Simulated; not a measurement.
# Cr2C (P-3m1): notebook

The runs below take Cr2C through single point, with PBEsol.

Everything below comes from runs of the program. Logs are shortened: lines on timing, memory, paths and dates and some standing lists are left out, and cuts for length are marked.

## 1. The structure

Symmetry: P-3m1, No. 164, trigonal system. The conventional cell has a = 2.816 Å, b = 2.816 Å, c = 4.231 Å, α = 90.00°, β = 90.00°, γ = 120.00°. Cr (site symmetry 3m) is surrounded by 3 C at 1.95 Å. C (site symmetry -3m) is surrounded by 6 Cr at 1.95 Å.

The cell comes from a database or a generator and needn't be the stable form of this composition.

## 2. Single point, PBEsol, collinear spin, antiferromagnetic start

File input.yaml:

```yaml
crystal:
  lattice:
    - [2.815536182, 0.0, 0.0]
    - [-1.407768091, 2.4383258589, 0.0]
    - [0.0, 0.0, 4.23091597]
  atoms:
    - { symbol: Cr, position: [0.3333333333, 0.6666666667, 0.7532927], spin: 3.0 }
    - { symbol: Cr, position: [0.6666666667, 0.3333333333, 0.2467073], spin: -3.0 }
    - { symbol: C, position: [0.0, 0.0, 0.5] }
hamiltonian:
  xc: pbesol
  pseudopotentials: { kind: paw }
magnetization:
  spin_polarized: true
kpoints:
  mp_grid: { grid: [11, 11, 6] }
scf:
  occupations: { method: fermi_dirac, width: 0.05 }
output:
  forces: true
  stress: true
  eigenvalues: true
```

Potentials or basis: built-in PAW.

Started as:

```bash
dft run input.yaml --threads 2 --pin off --max-ram 5632MiB --backend cpu --events-out ev --progress --plain --runs-dir out
```

What it wrote:

```text
Warning: RAYON_NUM_THREADS=2 ignored (pool sized by the plan → 2); use --threads N
Engine: dft, aarch64-unknown-linux-gnu
Pseudopotentials: kind: paw
Pseudopotential: Cr, paw, valence charge 14, recommended cutoff 420 eV (normal), Cr.paw
Pseudopotential: C, paw, valence charge 4, recommended cutoff 420 eV (normal), C.paw
Functional definition: PBEsol
  exchange = pbesol_x
  correlation = pbesol_c
Crystal: 3 atoms, lattice volume = 29.046 Å³
Basis set: ecut = 420 eV, 579 PW (Γ), exchange–correlation on 40×40×60 points (8 copies of the dense FFT grid, shifted against one another)
Bands: 23, of which v1, the nominal top of the filled ones, is band 16 counted from 1 (15 counted from 0)
Symmetry: 6 space group operations
Space group: P3m1 (ITA 156), of the structure as read, at distance tolerance 3.1e-5 Å
Magnetic group: BNS 164.87 (UNI 1317), of the structure as read, at distance tolerance 3.1e-5 Å
k-points: 84 of 726 (time reversal used)
Non-local potential: Cr, projectors of the file, l = 0: 3, l = 1: 2, l = 2: 3, l = 3: 1
Non-local potential: C, projectors of the file, l = 0: 2, l = 1: 2, l = 2: 1
PAW form: soft (Blöchl's): semilocal exchange-correlation on the pseudo side does not see the compensation charge
PAW frozen core: Cr, regenerated for the run's functional, and the local potential with it (the file was generated under x = pbe(κ = 0.804, μ = 0.2195149727645171), c = pbe(β = 0.06672455060314922))
PAW frozen core: C, regenerated for the run's functional, and the local potential with it (the file was generated under x = pbe(κ = 0.804, μ = 0.2195149727645171), c = pbe(β = 0.06672455060314922))
PAW one-centre angular grid: Cr, 590 points (default); XC on 64 Gauss nodes
PAW one-centre angular grid: C, 110 points (default); XC on 64 Gauss nodes
Initial density: superposition of atomic densities (chi_scale 0.1, normalization cell, long waves kept (reshape's long-wave potential 0.02 eV rms))
Starting moments: Σ|m| = 6 μB on 2 of 3 sites
Starting magnetic order: antiferromagnet; an inversion exchanges its spin sublattices: spin-degenerate at every k-point
Initial wavefunctions: pseudopotential atomic-orbital guess
Functional: x = pbesol(κ = 0.804, μ = 0.12345679012345678), c = pbesol(β = 0.046)
SCF iter   1: F=—  HF=-6953.742208 eV  |F-HF|=—  |Δ(HF+E_count)|=         —  Δρ=2.21e-1 (↑2.21e-1 ↓2.21e-1)  dr2=1.98e1  dr2_m=8.62e0  M=-0.000 μB ∫|m|=0.896 μB  β_m=0.30  ethr=3.10e-3  ⟨swp⟩=3.6  Hψ=14183  notcnv=0
Mixer restart at iter 1: flushing history
[... 14 lines left out ...]
SCF 1 converged in 14 iterations: F = -6945.428176 eV  dr2 = 5.01e-10
WARN: the starting moments were not kept: the SCF closed with an absolute magnetisation of 7.1e-6 μB, where they sum to 6 μB in size (2 sites). That is at most 0.1 of that sum. Measured as dr2_m measures the in/out step, that magnetisation stands 2.1e-11 eV from none, at or under the dr2_threshold of 1.0e-7 eV: it is no larger than a step whose dr2_m would equal this threshold. The system may hold no moment; this SCF shows only that its start led to no more than that. To try another start: raise the starting moments (crystal.atoms[].spin, magnetization.per_species, magnetization.initial_magnetization, or on a non-collinear deck that types none of these the spinor_matrix: blocks that start its atoms; where the total moment is fixed, keep their sum and leave initial_magnetization as it is; typed ones take the place of any that the run laid by itself, positive ones on a crystal's lanthanoids without a Hubbard term where scf.initial_density.shell_occupations: [] is typed) or, if the notice of its spin-set hold's release reads "site moments contracting" or "site moments show no strong build", lengthen the hold (scf.mixing.spin_hold: { on: { confirm: 4 } }). Each may lead to a state that holds a moment. A second SCF, from the converged charge density, with the starting moments and any scf.initial_density.shell_occupations laid on it anew, would have followed, and was not run: the deck does not ask for one (magnetization.retry_lost_moments is false, the default). To let it run, set magnetization.retry_lost_moments: true and run the deck again, where that key's refused combinations let it; where memory then withholds it, that run's warning says so.
SCF converged after 14 iterations
Magnetization: -0.0000 μB (16.0000 up, 16.0000 down)
Absolute magnetization: 0.0000 μB (∫|ρ↑−ρ↓|, with the PAW one-centre terms)
Spin contamination: 0.0000 ħ² per cell (⟨S²⟩ above its minimum at these occupations)
Per-site moments (μB) at R_I (Å): [(-2.77938478080409e-6, 0.8031439721408864), (2.496404984800894e-6, 0.8031439721408863), (4.609253306664836e-8, 0.8031439721408863)]
Free energy (F): -6945.428176 eV
Harris-Foulkes:  -6945.428176 eV  (|F-HF|=4.77e-10)
Internal energy: -6945.411498 eV  (E = F + TS)
E sigma→0 (E₀):  -6945.419837 eV
Entropy (-TS):   -0.016679 eV (-5.560 meV/atom)
Fermi energy:    18.018341 eV
--- Per-component energies (eV) ---
  E_band       = -299.021146
  E_kinetic    = 777.873434
  E_local      = -2600.416187  (includes V_loc(G=0)·N_el)
  E_nonlocal   = 186.082864
  E_hartree    = 1118.702018
  E_xc         = -327.401543
  E_vxc        = -417.796073  (∫ρ·V_xc dr)
  E_paw        = -2428.203650  (= ΣΔE_a)
  E_vpaw       = -482.170004  (= ΣTr[D̂ρ^β])
  E_aug_tail   = 0.000724  (compensation charges beyond the density's cutoff)
  E_ewald      = -3672.390257
  E_core_change = 0.341100  (= ΣΔE_core)
  E_smearing   = -0.016679  (= −TS)
  E_closure    = 0.000000  (closes the sum)
  Σ components = -6945.428176   (vs F -6945.428176, Δ=0.00e0)
--- Forces (eV/Å), atoms counted from 1 ---
  atom   1  Cr     0.00000000     0.00000000    -0.21409473
  atom   2  Cr     0.00000000    -0.00000000     0.21409040
  atom   3  C      0.00000000     0.00000000     0.00000550
  max |Σ_I F_I| component: 1.16e-6 eV/Å
--- Stress (GPa, compression-positive) ---
       -5.567604       0.000000      -0.000000
        0.000000      -5.567604       0.000000
       -0.000000       0.000000      -4.534096
  P = ⅓ Tr σ = -5.2231 GPa (-52.231 kbar)
--- Band table (eV; the first three rows and the last of 168) ---
  k-point 0 ↑: bands = ["-53.8042", "-53.6893", "-25.5309", "-25.1352", "-25.1352", "-25.0441", "-25.0441", "-24.9398", "4.3385", "11.3199", "14.0630", "14.0630", "15.5821", "17.1377", "17.1377", "17.1981", "17.2406", "17.2406", "18.4085", "18.4085", "20.5075", "24.1332", "24.1332"]
  k-point 1 ↑: bands = ["-53.7966", "-53.6971", "-25.4926", "-25.1291", "-25.1291", "-25.0501", "-25.0501", "-24.9806", "4.4409", "11.0789", "13.9872", "13.9872", "15.6332", "16.9698", "16.9698", "17.0517", "17.4390", "17.4390", "18.6022", "18.6022", "20.9980", "23.9225", "23.9225"]
  k-point 2 ↑: bands = ["-53.7757", "-53.7182", "-25.3875", "-25.1128", "-25.1128", "-25.0908", "-25.0665", "-25.0665", "4.6634", "10.5892", "13.8553", "13.8553", "15.8418", "16.6641", "16.6641", "16.7291", "17.9893", "17.9893", "18.8047", "18.8047", "21.9443", "23.4909", "23.4909"]
  k-point 83 ↓: bands = ["-53.7017", "-53.7016", "-25.4361", "-25.4348", "-25.3019", "-25.2878", "-25.0442", "-25.0438", "6.8084", "11.7477", "12.3074", "13.2220", "16.0703", "16.1060", "16.3200", "17.6168", "18.4318", "18.6510", "19.9839", "20.2736", "21.6581", "21.9023", "24.4665"]
```

Wall time 40 s (2 threads of Arm Neoverse V1, shared host); peak memory 0.47 GiB.

What came out:

| Quantity | Value |
| --- | --- |
| Free energy | -6945.4282 eV |
| Pressure | -5.2 GPa |
| Largest force | 0.214 eV/Å |
| Band gap on the k mesh | none (metal or under the smearing width) |
| Net moment | 0.00 μB per cell |
| Absolute moment | 0.00 μB per cell |

Forces on the atoms (eV/Å):
```
Cr   0.000  0.000 -0.214
Cr   0.000  0.000  0.214
C    0.000  0.000  0.000
```

Caveat: the starting moments collapsed, and a magnetic state may lie lower; the PAW data sets come from PBE, with cores solved anew for the run's functional, which leaves a small shift of forces and pressure; the starting moments weren't kept.

## 3. Single point, PBEsol, collinear spin, ferrimagnetic start

Changes to input.yaml since step 2:

```diff
@@ -7,3 +7,3 @@
     - { symbol: Cr, position: [0.3333333333, 0.6666666667, 0.7532927], spin: 3.0 }
-    - { symbol: Cr, position: [0.6666666667, 0.3333333333, 0.2467073], spin: -3.0 }
+    - { symbol: Cr, position: [0.6666666667, 0.3333333333, 0.2467073], spin: -1.5 }
     - { symbol: C, position: [0.0, 0.0, 0.5] }
```

Potentials or basis: built-in PAW.

Started as:

```bash
dft run input.yaml --threads 2 --pin off --max-ram 5632MiB --backend cpu --events-out ev --progress --plain --runs-dir out
```

It took 56 s on 2 threads of Arm Neoverse V1, shared host; peak memory 0.47 GiB.

The run converged. Its results:

```yaml
Free_energy: -6945.4282 eV
Pressure: -5.2 GPa
Largest_force: 0.214 eV/Å
Band_gap_on_the_k_mesh: none (metal or under the smearing width)
Net_moment: 0.00 μB per cell
Absolute_moment: 0.00 μB per cell
```

Forces on the atoms (eV/Å):
```
Cr   0.000  0.000 -0.214
Cr   0.000  0.000  0.214
C    0.000  0.000  0.000
```

Stress tensor (GPa, compression positive):
```
-5.57  0.00  0.00
 0.00 -5.57  0.00
 0.00  0.00 -4.53
```

Levels at points of the mesh, in eV from the Fermi level:
Spin up:
```tsv
k point	band 14	band 15	band 16	band 17	band 18	band 19
(0.00, 0.00, 0.00)	-0.88	-0.88	-0.82	-0.78	-0.78	0.39
(0.00, 0.00, -0.50)	-1.56	-1.48	-1.48	0.37	0.37	0.74
```
Spin down:
| k point | band 12 | band 13 | band 14 | band 15 | band 16 | band 17 | band 18 | band 19 | band 20 | band 21 |
| --- | --- | --- | --- | --- | --- | --- | --- | --- | --- | --- |
| (0.00, 0.00, 0.00) | -3.96 | -2.44 | -0.88 | -0.88 | -0.82 | -0.78 | -0.78 | 0.39 | 0.39 | 2.49 |
| (0.00, 0.00, -0.50) | -4.22 | -1.94 | -1.56 | -1.48 | -1.48 | 0.37 | 0.37 | 0.74 | 0.74 | 4.41 |

Caveat: the starting moments collapsed, and a magnetic state may lie lower; the PAW data sets come from PBE, with cores solved anew for the run's functional, which leaves a small shift of forces and pressure; the starting moments weren't kept.

## 4. Single point, PBEsol, collinear spin, random start

Changes to input.yaml since step 3:

```diff
@@ -6,4 +6,4 @@
   atoms:
-    - { symbol: Cr, position: [0.3333333333, 0.6666666667, 0.7532927], spin: 3.0 }
-    - { symbol: Cr, position: [0.6666666667, 0.3333333333, 0.2467073], spin: -1.5 }
+    - { symbol: Cr, position: [0.3333333333, 0.6666666667, 0.7532927], spin: 2.77 }
+    - { symbol: Cr, position: [0.6666666667, 0.3333333333, 0.2467073], spin: 3.39 }
     - { symbol: C, position: [0.0, 0.0, 0.5] }
@@ -22 +22,5 @@
   eigenvalues: true
+  write_density: true
+  write_potential: true
+  elf: true
+  volumetric_format: npy
```

Started as:

```bash
dft run input.yaml --threads 2 --pin off --max-ram 5632MiB --backend cpu --events-out ev --progress --plain --runs-dir out
```

It took 16 s on 2 threads of Arm Neoverse V1, shared host; peak memory 0.43 GiB.

Results (log left out):

| Property | Result |
| --- | --- |
| Free energy | -6945.4282 eV |
| Pressure | -5.2 GPa |
| Largest force | 0.214 eV/Å |
| Band gap on the k mesh | none (metal or under the smearing width) |
| Net moment | 0.00 μB per cell |
| Absolute moment | 0.00 μB per cell |

Forces on the atoms (eV/Å):
```
Cr   0.000  0.000 -0.214
Cr   0.000  0.000  0.214
C    0.000  0.000  0.000
```

Stress tensor (GPa, compression positive):
```
-5.57  0.00  0.00
 0.00 -5.57  0.00
 0.00  0.00 -4.53
```

Levels at points of the mesh, in eV from the Fermi level:
Spin up:
```tsv
k point	band 12	band 13	band 14	band 15	band 16	band 17	band 18	band 19	band 20	band 21
(0.00, 0.00, 0.00)	-3.96	-2.44	-0.88	-0.88	-0.82	-0.78	-0.78	0.39	0.39	2.49
(0.00, 0.00, -0.50)	-4.22	-1.94	-1.56	-1.48	-1.48	0.37	0.37	0.74	0.74	4.41
```
Spin down:
```
            k point  band 14  band 15  band 16  band 17  band 18  band 19
 (0.00, 0.00, 0.00)    -0.88    -0.88    -0.82    -0.78    -0.78     0.39
(0.00, 0.00, -0.50)    -1.56    -1.48    -1.48     0.37     0.37     0.74
```

Caveat: the starting moments collapsed, and a magnetic state may lie lower; the PAW data sets come from PBE, with cores solved anew for the run's functional, which leaves a small shift of forces and pressure; the starting moments weren't kept.

(Continued in part 2 of 2.)
